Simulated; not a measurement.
# Cu2O (Cuprite) (Pn-3m): further runs

One crystal, Cu2O (Cuprite), is run at these levels: PBE+D3(BJ), r2SCAN+U, HSE03; tasks: relaxation of cell and atoms, single point.

Everything below comes from runs of the program. Logs are shortened: lines on timing, memory, paths and dates and some standing lists are left out, and cuts for length are marked.

**Measured values to compare with.**

From “Importance of surface oxygen vacancies for ultrafast hot carrier relaxation and transport in Cu2O”, 2021, arxiv:2103.03167, for a bulk crystal of Cu2O: band gap 2.17 eV (direct).

The results are compared with them further down.

## 1. Starting point

The structure is cubic, space group Pn-3m (No. 224). The conventional cell has a = 4.260 Å, b = 4.260 Å, c = 4.260 Å, α = 90.00°, β = 90.00°, γ = 90.00°. Around Cu (site symmetry -3m) lie 2 O at 1.84 Å. O (site symmetry -43m) has 4 Cu at 1.84 Å as nearest neighbours.

## 2. Relaxation of cell and atoms, PBE+D3(BJ)

input.yaml

```yaml
crystal:
  lattice:
    - [4.26, 0.0, 0.0]
    - [0.0, 4.26, 0.0]
    - [0.0, 0.0, 4.26]
  atoms:
    - { symbol: Cu, position: [0.75, 0.25, 0.75] }
    - { symbol: Cu, position: [0.75, 0.75, 0.25] }
    - { symbol: Cu, position: [0.25, 0.75, 0.75] }
    - { symbol: Cu, position: [0.25, 0.25, 0.25] }
    - { symbol: O, position: [0.5, 0.5, 0.5] }
    - { symbol: O, position: [0.0, 0.0, 0.0] }
hamiltonian:
  xc: pbe
  pseudopotentials: { kind: paw }
  dispersion: d3bj
kpoints:
  mp_grid: { grid: [6, 6, 6] }
scf:
  occupations: { method: fermi_dirac, width: 0.05 }
output:
  forces: true
  stress: true
relax:
  f_tol: 0.01
  max_steps: 40
  cell: { stress_tol: 0.05 }
```

Potentials or basis: built-in PAW.

Command:

```sh
dft run input.yaml --threads 2 --pin off --max-ram 5120MiB --backend cpu --events-out ev --progress --plain --runs-dir out
```

Output:

```text
Warning: RAYON_NUM_THREADS=2 ignored (pool sized by the plan → 2); use --threads N
Engine: dft, x86_64-unknown-linux-gnu
Pseudopotentials: kind: paw
Pseudopotential: Cu, paw, valence charge 19, recommended cutoff 420 eV (normal), Cu.paw
Pseudopotential: O, paw, valence charge 6, recommended cutoff 420 eV (normal), O.paw
Functional definition: PBE
  parameter kappa = 0.804
  parameter beta = 0.06672455060314922
  exchange = pbe_x(kappa = kappa, mu = beta*pi^2/3)
  correlation = pbe_c(beta = beta)
Crystal: 6 atoms, lattice volume = 77.309 Å³
Basis set: ecut = 420 eV, 1503 PW (Γ), exchange–correlation on 60×60×60 points (8 copies of the dense FFT grid, shifted against one another)
Bands: 53, of which v1, the nominal top of the filled ones, is band 44 counted from 1 (43 counted from 0)
Symmetry: 48 space group operations
Space group: Pn-3m (ITA 224), of the structure as read, at distance tolerance 4.3e-5 Å
k-points: 20 of 216
Non-local potential: Cu, projectors of the file, l = 0: 3, l = 1: 2, l = 2: 3, l = 3: 1
Non-local potential: O, projectors of the file, l = 0: 2, l = 1: 2, l = 2: 1
PAW form: soft (Blöchl's): semilocal exchange-correlation on the pseudo side does not see the compensation charge
PAW one-centre angular grid: Cu, 590 points (default); XC on 64 Gauss nodes
PAW one-centre angular grid: O, 110 points (default); XC on 64 Gauss nodes
Initial density: superposition of atomic densities (neutral atoms: chi_scale 0, normalization atom), corrected by the library's trained network
Initial wavefunctions: pseudopotential atomic-orbital guess
Functional: x = pbe(κ = 0.804, μ = 0.2195149727645171), c = pbe(β = 0.06672455060314922)
SCF iter   1: F=—  HF=-27634.821254 eV  |F-HF|=—  |Δ(HF+E_count)|=         —  Δρ=1.54e-3  dr2=9.91e-4  ethr=1.77e-3  ⟨swp⟩=6.1  Hψ=3853  notcnv=0  defer=3
preconditioner: auto → Resta (q_TF=auto, 2.788 Å⁻¹)  ε∞=10.9  [insulator: Δε(μ)=0.536 eV  Ē_g=10.021 eV  σ=0.050 eV  W_gap=0.99  n_scr=26 (ndim 8)  ℏωp=31.6 eV  f_vac=0.023  D(μ)=0.00/eV (n_scr^D=0)  ε∞_Penn≈10.9]
SCF iter   2: F=—  HF=-27634.821774 eV  |F-HF|=—  |Δ(HF+E_count)|=   5.19e-4  Δρ=6.42e-4  dr2=2.03e-4  ethr=1.13e-6  ⟨swp⟩=3.1  Hψ=2051  notcnv=0  defer=10
SCF iter   3: F=—  HF=-27634.821982 eV  |F-HF|=—  |Δ(HF+E_count)|=   2.08e-4  Δρ=7.96e-4  dr2=2.90e-4  ethr=2.30e-7  ⟨swp⟩=2.0  Hψ=1829  notcnv=0  defer=10
SCF iter   4: F=—  HF=-27634.821968 eV  |F-HF|=—  |Δ(HF+E_count)|=   1.40e-5  Δρ=1.58e-4  dr2=1.50e-5  ethr=2.30e-7  ⟨swp⟩=2.0  Hψ=1409  notcnv=0  defer=10
SCF iter   5: F=—  HF=-27634.821807 eV  |F-HF|=—  |Δ(HF+E_count)|=   1.61e-4  Δρ=8.84e-5  dr2=5.00e-6  ethr=1.70e-8  ⟨swp⟩=2.0  Hψ=1566  notcnv=0  defer=10
SCF iter   6: F=—  HF=-27634.821807 eV  |F-HF|=—  |Δ(HF+E_count)|=   2.18e-7  Δρ=4.87e-5  dr2=1.15e-6  ethr=5.69e-9  ⟨swp⟩=2.0  Hψ=1505  notcnv=0  defer=10
SCF iter   7: F=—  HF=-27634.821807 eV  |F-HF|=—  |Δ(HF+E_count)|=   2.66e-7  Δρ=1.70e-5  dr2=1.05e-7  ethr=1.31e-9  ⟨swp⟩=2.0  Hψ=1566  notcnv=0  defer=10
SCF iter   8: F=-27634.821807 eV  HF=-27634.821807 eV  |F-HF|=6.88e-9  |Δ(HF+E_count)|=   5.79e-8  Δρ=8.11e-6  dr2=2.56e-8  ethr=1.14e-10  ⟨swp⟩=3.7  Hψ=3054  notcnv=0
SCF 1 converged in 8 iterations: F = -27634.821807 eV  dr2 = 2.56e-8
relax step   1: F+E_penalty+E_count = -27634.82180690 eV  Δ(F+E_penalty+E_count) = +0.000e0 eV  max|allowed force component| = 3.469e-18 eV/Å  Δτ_max = 0.0000 Å  P = -0.709 GPa  Ω = 77.309 Å³  (8 SCF iters, dr2 threshold 1.00e-7 eV, accepted)
Crystal: 6 atoms, lattice volume = 77.100 Å³
Initial density: handed on by an earlier stage of this run
Initial wavefunctions: those handed on with the density
iter 1 solved again at ethr=2.05e-7 eV; its pass at ethr=3.10e-3 eV (dr2=1.81e-4 eV) is discarded
SCF iter   1: F=—  HF=-27634.823238 eV  |F-HF|=—  |Δ(HF+E_count)|=         —  Δρ=6.79e-4  dr2=2.22e-4  ethr=2.05e-7  ⟨swp⟩=2.0  Hψ=4130  notcnv=0
preconditioner: auto → Resta (q_TF=auto, 2.789 Å⁻¹)  ε∞=10.9  [insulator: Δε(μ)=0.540 eV  Ē_g=10.043 eV  σ=0.050 eV  W_gap=0.99  n_scr=26 (ndim 8)  ℏωp=31.6 eV  f_vac=0.020  D(μ)=0.00/eV (n_scr^D=0)  ε∞_Penn≈10.9]
SCF iter   2: F=—  HF=-27634.823052 eV  |F-HF|=—  |Δ(HF+E_count)|=   1.86e-4  Δρ=3.76e-4  dr2=5.31e-5  ethr=2.05e-7  ⟨swp⟩=2.1  Hψ=1614  notcnv=0
SCF iter   3: F=—  HF=-27634.823029 eV  |F-HF|=—  |Δ(HF+E_count)|=   2.32e-5  Δρ=1.24e-4  dr2=9.43e-6  ethr=6.03e-8  ⟨swp⟩=2.9  Hψ=1910  notcnv=0
SCF iter   4: F=-27634.823027 eV  HF=-27634.823027 eV  |F-HF|=2.49e-7  |Δ(HF+E_count)|=   2.09e-6  Δρ=2.86e-5  dr2=4.58e-7  ethr=6.82e-10  ⟨swp⟩=3.0  Hψ=3985  notcnv=0
SCF 2 converged in 4 iterations: F = -27634.823027 eV  dr2 = 4.58e-7
relax step   2: F+E_penalty+E_count = -27634.82302689 eV  Δ(F+E_penalty+E_count) = -1.220e-3 eV  max|allowed force component| = 5.397e-18 eV/Å  Δτ_max = 0.0000 Å  P = -0.378 GPa  Ω = 77.100 Å³  energy of the carried Pulay correction = +5.128e-4 eV  (4 SCF iters, dr2 threshold 6.00e-7 eV, accepted)
Crystal: 6 atoms, lattice volume = 76.863 Å³
iter 1 solved again at ethr=2.71e-7 eV; its pass at ethr=3.10e-3 eV (dr2=2.39e-4 eV) is discarded
SCF iter   1: F=—  HF=-27634.824110 eV  |F-HF|=—  |Δ(HF+E_count)|=         —  Δρ=7.69e-4  dr2=2.91e-4  ethr=2.71e-7  ⟨swp⟩=2.1  Hψ=4138  notcnv=0
preconditioner: auto → Resta (q_TF=auto, 2.791 Å⁻¹)  ε∞=10.9  [insulator: Δε(μ)=0.547 eV  Ē_g=10.064 eV  σ=0.050 eV  W_gap=0.99  n_scr=26 (ndim 8)  ℏωp=31.7 eV  f_vac=0.020  D(μ)=0.00/eV (n_scr^D=0)  ε∞_Penn≈10.9]
SCF iter   2: F=—  HF=-27634.823917 eV  |F-HF|=—  |Δ(HF+E_count)|=   1.93e-4  Δρ=4.40e-4  dr2=7.14e-5  ethr=2.71e-7  ⟨swp⟩=2.0  Hψ=1591  notcnv=0
SCF iter   3: F=—  HF=-27634.823888 eV  |F-HF|=—  |Δ(HF+E_count)|=   2.91e-5  Δρ=1.35e-4  dr2=1.24e-5  ethr=8.11e-8  ⟨swp⟩=2.8  Hψ=1888  notcnv=0
SCF iter   4: F=—  HF=-27634.823886 eV  |F-HF|=—  |Δ(HF+E_count)|=   2.00e-6  Δρ=4.44e-5  dr2=9.99e-7  ethr=1.40e-8  ⟨swp⟩=2.6  Hψ=1551  notcnv=0
SCF iter   5: F=—  HF=-27634.823887 eV  |F-HF|=—  |Δ(HF+E_count)|=   8.79e-7  Δρ=3.73e-5  dr2=7.49e-7  ethr=4.06e-10  ⟨swp⟩=4.0  Hψ=3707  notcnv=0
SCF iter   6: F=-27634.823887 eV  HF=-27634.823887 eV  |F-HF|=2.94e-9  |Δ(HF+E_count)|=   6.41e-8  Δρ=7.00e-6  dr2=3.28e-8  ethr=4.06e-10  ⟨swp⟩=2.9  Hψ=3773  notcnv=0
SCF 3 converged in 6 iterations: F = -27634.823887 eV  dr2 = 3.28e-8
relax step   3: F+E_penalty+E_count = -27634.82388689 eV  Δ(F+E_penalty+E_count) = -8.600e-4 eV  max|allowed force component| = 2.506e-17 eV/Å  Δτ_max = 0.0000 Å  P = +0.006 GPa  Ω = 76.863 Å³  energy of the carried Pulay correction = +1.097e-3 eV  (6 SCF iters, dr2 threshold 3.57e-7 eV, accepted)
Initial wavefunctions: pseudopotential atomic-orbital guess (no wavefunctions were taken with the density)
iter 1 solved again at ethr=8.96e-8 eV; its pass at ethr=3.10e-3 eV (dr2=7.88e-5 eV) is discarded
SCF iter   1: F=—  HF=-27634.823305 eV  |F-HF|=—  |Δ(HF+E_count)|=         —  Δρ=2.72e-5  dr2=1.15e-7  ethr=8.96e-8  ⟨swp⟩=3.0  Hψ=6240  notcnv=0
preconditioner: auto → Resta (q_TF=auto, 2.791 Å⁻¹)  ε∞=10.9  [insulator: Δε(μ)=0.547 eV  Ē_g=10.067 eV  σ=0.050 eV  W_gap=0.99  n_scr=26 (ndim 8)  ℏωp=31.7 eV  f_vac=0.020  D(μ)=0.00/eV (n_scr^D=0)  ε∞_Penn≈10.9]
SCF iter   2: F=—  HF=-27634.823137 eV  |F-HF|=—  |Δ(HF+E_count)|=   1.68e-4  Δρ=1.72e-5  dr2=9.96e-8  ethr=1.31e-10  ⟨swp⟩=2.0  Hψ=1939  notcnv=0
SCF iter   3: F=—  HF=-27634.823137 eV  |F-HF|=—  |Δ(HF+E_count)|=   3.18e-8  Δρ=8.46e-6  dr2=1.81e-8  ethr=1.13e-10  ⟨swp⟩=2.0  Hψ=1459  notcnv=0
SCF iter   4: F=—  HF=-27634.823137 eV  |F-HF|=—  |Δ(HF+E_count)|=   3.35e-9  Δρ=3.67e-6  dr2=7.48e-9  ethr=2.06e-11  ⟨swp⟩=2.0  Hψ=1941  notcnv=0
SCF iter   5: F=—  HF=-27634.823137 eV  |F-HF|=—  |Δ(HF+E_count)|=   1.38e-9  Δρ=1.04e-6  dr2=7.45e-10  ethr=8.50e-12  ⟨swp⟩=2.0  Hψ=1459  notcnv=0
SCF iter   6: F=—  HF=-27634.823137 eV  |F-HF|=—  |Δ(HF+E_count)|=  5.46e-10  Δρ=3.42e-7  dr2=9.90e-11  ethr=1.00e-12  ⟨swp⟩=2.1  Hψ=1541  notcnv=0
SCF iter   7: F=-27634.823137 eV  HF=-27634.823137 eV  |F-HF|=1.46e-11  |Δ(HF+E_count)|=  4.37e-11  Δρ=1.92e-7  dr2=1.80e-11  ethr=1.00e-12  ⟨swp⟩=4.0  Hψ=3197  notcnv=0
SCF 4 converged in 7 iterations: F = -27634.823137 eV  dr2 = 1.80e-11
relax step   4: F+E_penalty+E_count = -27634.82313703 eV  Δ(F+E_penalty+E_count) = +7.499e-4 eV  max|allowed force component| = 2.313e-17 eV/Å  Δτ_max = 0.0000 Å  P = -0.016 GPa  Ω = 76.863 Å³  stress off target by 1.60e-2 GPa  SCF on the basis re-selected at this cell (its energy is not comparable with the rows above)  (7 SCF iters)
basis re-selected at this cell: Δ(F+E_penalty+E_count) = +7.499e-4 eV, ΔP = -0.022 GPa vs the last step (what re-selecting the basis moved, of the pressure what is left beyond the Pulay correction that the steps carried, after the strain that the cell walked since its last selection, with what the two solves' SCF thresholds leave and, on support functions, any second-order correction that the steps lacked; it is no measure of the basis error at this ecutwfc). This SCF's stress stands 1.60e-2 GPa from its target on what of the cell is left free (relax.cell.stress_tol is 5.00e-2 GPa) and its largest allowed force component is 2.31e-17 eV/Å (relax.f_tol is 1.00e-2 eV/Å): within both
SCF converged after 7 iterations
Free energy (F): -27634.823137 eV
Harris-Foulkes:  -27634.823137 eV  (|F-HF|=1.46e-11)
Internal energy: -27634.823062 eV  (E = F + TS)
E sigma→0 (E₀):  -27634.823099 eV
Entropy (-TS):   -0.000075 eV (-0.013 meV/atom)
Fermi energy:    11.421665 eV
--- Per-component energies (eV) ---
  E_band       = -1823.561321
  E_kinetic    = 1545.314140
  E_local      = -19699.153548  (includes V_loc(G=0)·N_el)
  E_nonlocal   = 1675.704803
  E_hartree    = 8599.009026
  E_xc         = -498.960086
  E_vxc        = -641.434517  (∫ρ·V_xc dr)
  E_paw        = -6980.997468  (= ΣΔE_a)
  E_vpaw       = -1902.016730  (= ΣTr[D̂ρ^β])
  E_aug_tail   = 0.006027  (compensation charges beyond the density's cutoff)
  E_ewald      = -12273.883039
  E_disp       = -1.862918  (pairwise vdW)
  E_smearing   = -0.000075  (= −TS)
  E_closure    = 0.000000  (closes the sum)
  Σ components = -27634.823137   (vs F -27634.823137, Δ=0.00e0)
--- Forces (eV/Å), atoms counted from 1 ---
  atom   1  Cu     0.00000000    -0.00000000    -0.00000000
  atom   2  Cu    -0.00000000    -0.00000000     0.00000000
  atom   3  Cu    -0.00000000     0.00000000     0.00000000
  atom   4  Cu     0.00000000    -0.00000000     0.00000000
  atom   5  O      0.00000000    -0.00000000    -0.00000000
  atom   6  O     -0.00000000     0.00000000     0.00000000
  max |Σ_I F_I| component: 2.31e-18 eV/Å
--- Stress (GPa, compression-positive) ---
       -0.015969       0.000000       0.000000
        0.000000      -0.015969       0.000000
        0.000000       0.000000      -0.015969
  P = ⅓ Tr σ = -0.0160 GPa (-0.160 kbar)
--- Relaxed structure (3 steps of the walk, 3 accepted, 1 SCFs on fresh bases) ---
  F+E_penalty+E_count = -27634.82313703 eV   max|allowed force component| = 2.313e-17 eV/Å   (the final SCF, on the basis selected at the relaxed cell)
  cell:  # Å, volume = 76.8632 Å³
    - [4.251800657934377, 1.2037062152420224e-34, -8.024708101613482e-36]
    - [1.2037062152420224e-34, 4.251800657934377, -4.012354050806741e-36]
    - [1.6049416203226965e-35, -4.012354050806741e-36, 4.251800657934377]
  atoms:
    - { symbol: Cu, position: [0.75, 0.25, 0.75] }
    - { symbol: Cu, position: [0.75, 0.75, 0.25] }
    - { symbol: Cu, position: [0.25, 0.75, 0.75] }
    - { symbol: Cu, position: [0.25, 0.25, 0.25] }
    - { symbol: O, position: [0.5, 0.5, 0.5] }
    - { symbol: O, position: [-9.536404874276587e-36, 1.371594034386694e-35, -1.7758120187696114e-36] }
```

It took 7.9 s on 2 threads of Intel Xeon at 2.60GHz (Ice Lake), shared host; peak memory 0.46 GiB.

What came out:

- Free energy: -27634.8231 eV
- Relaxed volume: 12.81 Å³/atom
- Relaxed cell: a = 4.252 Å, b = 4.252 Å, c = 4.252 Å, α = 90.00°, β = 90.00°, γ = 90.00°
- Space group after relaxing (to 0.05 Å): Pn-3m (No. 224)
- Energy gained by relaxing: 0.2 meV/atom
- Ionic steps: 4
- Pressure after relaxing: 0.0 GPa
- Band gap on the k mesh: 0.55 eV

The path:
```
step  energy change (eV)  largest force (eV/Å)  volume (Å³)
   1              0.0000                0.0000        77.31
   2             -0.0012                0.0000        77.10
   3             -0.0021                0.0000        76.86
   4             -0.0013                0.0000        76.86
```

Final structure:
```
CELL_PARAMETERS angstrom
4.25180 0.00000 0.00000
0.00000 4.25180 0.00000
0.00000 0.00000 4.25180
ATOMIC_POSITIONS crystal
Cu 0.75000 0.25000 0.75000
Cu 0.75000 0.75000 0.25000
Cu 0.25000 0.75000 0.75000
Cu 0.25000 0.25000 0.25000
O 0.50000 0.50000 0.50000
O 0.00000 0.00000 0.00000
```

Caveat: the plane-wave basis is chosen anew once the cell has moved, so the energies of steps on either side of that aren't comparable; the pressure holds a Pulay correction of +0.4 GPa for the finite cutoff.

(Part 1 of 2 ends here.)
